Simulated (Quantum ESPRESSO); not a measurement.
# Ni2C in Quantum ESPRESSO: single point with rev-vdW-DF2

Aim: the single point of Ni2C with rev-vdW-DF2.

Everything below comes from runs of Quantum ESPRESSO 7.5. Logs are shortened: lines on timing, memory, paths and dates and some standing lists are left out, and cuts for length are marked.

### Step 1. Starting point

The cell holds a slab with vacuum, 6 atoms: a = 2.492 Å, b = 2.492 Å, c = 21.222 Å, α = 90.00°, β = 90.00°, γ = 120.00°.

The cell was built by a generator and needn't be a form met in nature.

### Step 2. Single point, rev-vdW-DF2, collinear spin, ferromagnetic start

Input file pw.in:

```
&CONTROL
  calculation = 'scf'
  prefix = 'pwscf'
  outdir = './tmp'
  pseudo_dir = './pseudo'
  tprnfor = .true.
  tstress = .true.
  disk_io = 'nowf'
/
&SYSTEM
  ibrav = 0
  nat = 6
  ntyp = 2
  ecutwfc = 55
  ecutrho = 440
  nbnd = 55
  input_dft = 'vdw-df2-b86r'
  occupations = 'smearing'
  smearing = 'mv'
  degauss = 0.0110248
  nspin = 2
  starting_magnetization(1) = 0.0556
  starting_magnetization(2) = 0
/
&ELECTRONS
  conv_thr = 1.2d-09
  electron_maxstep = 120
  mixing_beta = 0.3
/
ATOMIC_SPECIES
Ni    58.6934 ni_pbe_v1.4.uspp.F.UPF
C     12.0110 C.pbe-n-kjpaw_psl.1.0.0.UPF
CELL_PARAMETERS angstrom
   2.4920000000    0.0000000000    0.0000000000
  -1.2460000000    2.1581353062    0.0000000000
   0.0000000000    0.0000000000   21.2220000000
ATOMIC_POSITIONS crystal
Ni     0.0000000000    0.0000000000    0.3062859297
Ni     0.3333333333    0.6666666667    0.4021298652
Ni     0.6666666667    0.3333333333    0.4979738008
Ni     0.0000000000    0.0000000000    0.5938177363
C      0.0000000000    0.0000000000    0.6937140703
C      0.3333333333    0.6666666667    0.6937140703
K_POINTS automatic
10 10 1 0 0 0
```

Potentials or basis: SSSP 1.3 efficiency PBE.

Started as:

```sh
OMP_NUM_THREADS=1 pw.x -in pw.in > pw.out
```

pw.out:

```text
This program is part of the open-source Quantum ESPRESSO suite
     for quantum simulation of materials; please cite
         "P. Giannozzi et al., J. Phys.:Condens. Matter 21 395502 (2009);
         "P. Giannozzi et al., J. Phys.:Condens. Matter 29 465901 (2017);
         "P. Giannozzi et al., J. Chem. Phys. 152 154105 (2020);
     in publications or presentations arising from this work. More details at

     file C.pbe-n-kjpaw_psl.1.0.0.UPF: wavefunction(s)  2S 2P renormalized

     IMPORTANT: XC functional enforced from input :
     Exchange-correlation= VDW-DF2-B86R
                           (   1   4  26   0   2   0   0)
     Any further DFT definition will be discarded
     Please, verify this is what you really want

     Message from routine setup:
     using ibrav=0 with symmetry is DISCOURAGED, use correct ibrav instead

     G-vector sticks info
     --------------------
     sticks:   dense  smooth     PW     G-vecs:    dense   smooth      PW
     Sum         673     337    109               120171    42333    7269

     Using Slab Decomposition

     bravais-lattice index     =            0
     lattice parameter (alat)  =       4.7092  a.u.
     unit-cell volume          =     770.2108 (a.u.)^3
     number of atoms/cell      =            6
     number of atomic types    =            2
     number of electrons       =        80.00
     number of Kohn-Sham states=           55
     kinetic-energy cutoff     =      55.0000  Ry
     charge density cutoff     =     440.0000  Ry
     scf convergence threshold =      1.2E-09
     mixing beta               =       0.3000
     number of iterations used =            8  plain     mixing
     Exchange-correlation= VDW-DF2-B86R
                           (   1   4  26   0   2   0   0)

     celldm(1)=   4.709198  celldm(2)=   0.000000  celldm(3)=   0.000000
     celldm(4)=   0.000000  celldm(5)=   0.000000  celldm(6)=   0.000000

     crystal axes: (cart. coord. in units of alat)
               a(1) = (   1.000000   0.000000   0.000000 )
               a(2) = (  -0.500000   0.866025   0.000000 )
               a(3) = (   0.000000   0.000000   8.516051 )

     reciprocal axes: (cart. coord. in units 2 pi/alat)
               b(1) = (  1.000000  0.577350 -0.000000 )
               b(2) = (  0.000000  1.154701  0.000000 )
               b(3) = (  0.000000 -0.000000  0.117425 )

     PseudoPot. # 1 for Ni read from file:
     ni_pbe_v1.4.uspp.F.UPF
     Pseudo is Ultrasoft + core correction, Zval = 18.0
     Generated by new atomic code, or converted to UPF format
     Using radial grid of  865 points,  6 beta functions with:
                l(1) =   0
                l(2) =   0
                l(3) =   1
                l(4) =   1
                l(5) =   2
                l(6) =   2
     Q(r) pseudized with 10 coefficients,  rinner =    0.980   0.980   0.980
                                                       0.980   0.980

     PseudoPot. # 2 for C  read from file:
     C.pbe-n-kjpaw_psl.1.0.0.UPF
     Pseudo is Projector augmented-wave + core cor, Zval =  4.0
     Generated using "atomic" code by A. Dal Corso  v.5.1
     Shape of augmentation charge: PSQ
     Using radial grid of 1073 points,  4 beta functions with:
                l(1) =   0
                l(2) =   0
                l(3) =   1
                l(4) =   1
     Q(r) pseudized with 0 coefficients

     atomic species   valence    mass     pseudopotential
     Ni               18.00    58.69340     Ni( 1.00)
     C                 4.00    12.01100     C ( 1.00)

     Starting magnetic structure
     atomic species   magnetization
     Ni              0.056
     C               0.000

      6 Sym. Ops. (no inversion) found

   Cartesian axes

     site n.     atom                  positions (alat units)
         1        Ni     tau(   1) = (   0.0000000   0.0000000   2.6083467  )
         2        Ni     tau(   2) = (  -0.0000000   0.5773503   3.4245586  )
         3        Ni     tau(   3) = (   0.5000000   0.2886751   4.2407705  )
[... 55 lines left out ...]
     %                                                                      %
     %  vdW-DF NEWS:                                                        %
     %                                                                      %
     %  * vdW-DF3 is now available. DOI: 10.1021/acs.jctc.0c00471           %
     %    use with input_dft = 'vdW-DF3-opt1' or 'vdW-DF3-opt2'             %
     %                                                                      %
     %  * Unscreened and range-separated hybrid vdW-DF-cx functionals       %
     %    DOI: 10.1063/1.4986522 and 10.1088/1361-648X/ac2ad2               %
     %    use with input_dft = 'vdW-DF-cx0'    and 'vdW-DF-ahcx'            %
     %  * Unscreened and range-separated hybrid vdW-DF2-b86r functionals    %
     %    DOI: 10.1063/1.4986522 and DOI: 10.1103/PhysRevX.12.041003        %
     %    use with input_dft = 'vdW-DF2-br0' and 'vdW-DF2-ahbr'             %
     %                                                                      %
     %%%%%%%%%%%%%%%%%%%%%%%%%%%%%%%%%%%%%%%%%%%%%%%%%%%%%%%%%%%%%%%%%%%%%%%%

     Starting wfcs are   60 randomized atomic wfcs

     Self-consistent Calculation

     iteration #  1     ecut=    55.00 Ry     beta= 0.30
     Davidson diagonalization with overlap
     ethr =  1.00E-02,  avg # of iterations = 10.6

     negative rho (up, down):  1.720E-06 1.648E-06
[... 514 lines left out ...]
     iteration # 44     ecut=    55.00 Ry     beta= 0.30
     Davidson diagonalization with overlap
     ethr =  1.51E-12,  avg # of iterations =  1.2

     negative rho (up, down):  6.516E-05 1.192E-04

     Magnetic moment per site  (integrated on atomic sphere of radius R)
     atom   1 (R=0.351)  charge= 15.8203  magn=  0.7538
     atom   2 (R=0.351)  charge= 15.8373  magn=  0.7682
     atom   3 (R=0.351)  charge= 15.8353  magn=  0.7285
     atom   4 (R=0.351)  charge= 15.8754  magn=  0.5791
     atom   5 (R=0.238)  charge=  1.7513  magn= -0.0116
     atom   6 (R=0.238)  charge=  1.7321  magn=  0.0213

     End of self-consistent calculation

 ------ SPIN UP ------------

          k = 0.0000 0.0000 0.0000 (  5411 PWs)   bands (ev):

   -97.9035 -97.8652 -97.6485 -97.5697 -58.3670 -58.2598 -58.2148 -58.2148
   -58.1765 -58.1765 -58.0704 -57.9807 -57.9807 -57.9394 -57.9394 -57.8766
   -14.5873  -3.8707  -2.6136  -1.1269   0.4185   0.9174   1.6769   1.6769
     3.1776   3.2580   3.3773   3.3773   3.4173   3.4173   3.6077   3.6077
     3.6981   3.7204   3.7204   4.4413   4.4413   4.5719   4.5719   4.9067
     4.9067   5.1106   5.1106   5.6014   7.9242   9.4222   9.8510  11.2647
    12.5799  12.9390  12.9390  14.7950  15.4343  15.5696  16.6929
[... 33 lines left out ...]
   -97.8821 -97.8467 -97.6287 -97.5501 -58.3709 -58.3488 -58.2964 -58.2552
   -58.2536 -58.2113 -58.1250 -58.0828 -58.0596 -58.0173 -57.9755 -57.8618
   -10.9687  -6.5011  -1.3564   0.0966   0.9769   1.2675   1.7319   1.8048
     2.0391   2.4050   3.0360   3.3240   3.4845   3.5492   4.0136   4.0908
     4.3169   4.6793   4.9807   4.9846   5.0184   5.1113   5.1788   5.1862
     5.2599   5.8692   7.4581   8.3665  10.1405  11.9664  12.4365  13.1634
    13.6520  14.6455  14.9898  15.7940  16.3549  17.3162  17.7989

          k = 0.0000-0.5774 0.0000 (  5252 PWs)   bands (ev):

   -97.8799 -97.8447 -97.6266 -97.5480 -58.3858 -58.3591 -58.2950 -58.2587
   -58.2577 -58.2150 -58.1393 -58.0975 -58.0586 -58.0212 -57.9793 -57.8603
    -9.4791  -8.3329  -1.5824   0.8650   1.2793   1.3240   1.6906   1.8300
     2.0700   2.2250   2.9713   3.2395   3.5042   3.5661   4.0682   4.2662
     4.4665   4.7017   5.0779   5.1450   5.2114   5.2544   5.3442   5.4139
     5.7658   7.0256   7.9579   8.3770   9.0351  11.8275  11.8710  12.6807
    14.0886  15.1931  16.2486  16.3073  16.9904  17.2291  17.8042
[... 73 lines left out ...]
   -97.8773 -97.8426 -97.6243 -97.5457 -58.3508 -58.3318 -58.3209 -58.2873
   -58.2641 -58.2536 -58.1067 -58.0771 -58.0643 -58.0568 -58.0347 -57.8584
    -8.7364  -7.0797  -5.2446   1.9231   2.0408   2.0880   2.1789   2.3758
     2.4509   2.5312   2.6984   3.0665   3.1442   3.4017   3.5213   3.6513
     3.7227   4.2409   4.3520   4.4885   4.8560   5.0032   5.0684   5.4355
     6.3059   9.0176   9.9287  11.1568  11.9326  12.1087  13.0892  13.5046
    14.3614  15.0972  16.0335  16.1442  17.0383  17.3315  17.7110

 ------ SPIN DOWN ----------

          k = 0.0000 0.0000 0.0000 (  5411 PWs)   bands (ev):

   -96.8861 -96.8627 -96.8554 -96.5564 -57.4318 -57.3517 -57.2565 -57.2315
   -57.2315 -57.2049 -57.2049 -57.1893 -57.1893 -56.9494 -56.9494 -56.9158
   -14.5730  -3.8574  -2.6193  -1.1122   0.5655   1.3167   1.6966   1.6966
     3.8697   3.9734   4.1113   4.1113   4.2342   4.2342   4.2688   4.2908
     4.2908   4.5265   4.5265   5.1514   5.1514   5.2940   5.2940   5.6423
     5.6423   5.7045   5.9665   5.9665   7.9567   9.4383   9.8445  11.2540
    12.6329  12.9501  12.9501  14.8838  15.4715  15.6209  16.7248
[... 33 lines left out ...]
   -96.8609 -96.8431 -96.8384 -96.5360 -57.4126 -57.3867 -57.3574 -57.3468
   -57.3011 -57.2742 -57.2637 -57.2414 -57.2248 -57.0988 -56.9871 -56.9009
   -10.9536  -6.4860  -1.3432   0.1776   1.2647   1.6493   2.1733   2.4464
     2.6148   2.9840   3.5558   4.0096   4.1061   4.2837   4.5098   4.7809
     4.8883   5.3839   5.5460   5.7836   5.8540   5.8897   5.9269   6.0299
     6.1678   6.3731   7.7226   8.5440  10.3259  11.9957  12.7151  13.3125
    13.7124  14.7498  14.9919  15.9871  16.3566  17.3484  17.9244

          k = 0.0000-0.5774 0.0000 (  5252 PWs)   bands (ev):

   -96.8582 -96.8411 -96.8366 -96.5339 -57.4236 -57.3973 -57.3696 -57.3518
   -57.2999 -57.2786 -57.2686 -57.2454 -57.2285 -57.1140 -56.9910 -56.8994
    -9.4625  -8.3194  -1.5694   1.0870   1.7109   1.7624   2.2879   2.3440
     2.5056   2.7819   3.4389   3.9366   4.1552   4.2320   4.7538   4.7789
     5.0315   5.4033   5.8634   6.0094   6.0245   6.0794   6.1414   6.1534
     6.3343   7.3430   8.3059   8.5771   9.1979  11.8819  12.2494  12.9364
    14.2729  15.3466  16.2638  16.3140  17.0213  17.2942  17.7590
[... 73 lines left out ...]
   -96.8550 -96.8391 -96.8345 -96.5315 -57.3947 -57.3638 -57.3616 -57.3350
   -57.3257 -57.3047 -57.2973 -57.2795 -57.2617 -57.0796 -57.0489 -56.8974
    -8.7210  -7.0612  -5.2348   2.1931   2.5537   2.5868   2.6931   2.8742
     2.9726   3.1071   3.2986   3.6530   3.7836   3.9014   3.9919   4.3588
     4.3719   4.9331   5.0091   5.2454   5.7488   5.8781   5.9230   6.0634
     6.6759   9.4335  10.2450  11.3913  12.1938  12.3927  13.3493  13.7494
    14.5501  15.2753  16.0981  16.2653  17.1034  17.4188  17.7693

     the Fermi energy is     5.8565 ev

!    total energy              =   -1409.50181445 Ry
     estimated scf accuracy    <          7.7E-11 Ry
     smearing contrib. (-TS)   =      -0.00127254 Ry
     internal energy E=F+TS    =   -1409.50054191 Ry

     The total energy is F=E-TS. E is the sum of the following terms:
     one-electron contribution =   -9717.41301434 Ry
     hartree contribution      =    4876.46441443 Ry
     xc contribution           =    -150.98758252 Ry
     ewald contribution        =    3594.65141934 Ry
     one-center paw contrib.   =     -12.21577882 Ry

     total magnetization       =     2.70 Bohr mag/cell
     absolute magnetization    =     3.09 Bohr mag/cell

     convergence has been achieved in  44 iterations

     negative rho (up, down):  6.516E-05 1.192E-04

     Forces acting on atoms (cartesian axes, Ry/au):

     atom    1 type  1   force =     0.00000000   -0.00000000    0.01357573
     atom    2 type  1   force =     0.00000000    0.00000000   -0.00256374
     atom    3 type  1   force =     0.00000000    0.00000000   -0.00222606
     atom    4 type  1   force =     0.00000000    0.00000000   -0.00922851
     atom    5 type  2   force =     0.00000000    0.00000000    0.00034050
     atom    6 type  2   force =     0.00000000    0.00000000    0.00010207

     Total force =     0.016767     Total SCF correction =     0.000010

     Computing stress (Cartesian axis) and pressure

     negative rho (up, down):  6.516E-05 1.192E-04
          total   stress  (Ry/bohr**3)                   (kbar)     P=      -27.33
  -0.00019149  -0.00000000   0.00000000          -28.17       -0.00        0.00
   0.00000000  -0.00019149   0.00000000            0.00      -28.17        0.00
   0.00000000   0.00000000  -0.00017446            0.00        0.00      -25.66

=------------------------------------------------------------------------------=
   JOB DONE.
=------------------------------------------------------------------------------=
```

Run time: 9.5 min. Hardware: 1 thread of Intel Xeon 6975P-C (Granite Rapids), shared host; peak memory 0.64 GiB.

What came out:

* Free energy: -19177.2491 eV
* Largest force: 0.349 eV/Å
* Band gap on the k mesh: none (metal or under the smearing width)
* Net moment: 2.70 μB per cell
* Absolute moment: 3.09 μB per cell
* Site moments: Ni +0.75, +0.77, +0.73, +0.58; C -0.01, +0.02 μB
* Valence electrons inside the program's atomic spheres: Ni 15.82, 15.84, 15.88; C 1.75, 1.73

Forces in eV/Å, atoms in the order of the input:
```
Ni   0.000  0.000  0.349
Ni   0.000  0.000 -0.066
Ni   0.000  0.000 -0.057
Ni   0.000  0.000 -0.237
C    0.000  0.000  0.009
C    0.000  0.000  0.003
```

Caveat: the potentials were made for another functional, which shifts forces and pressure.
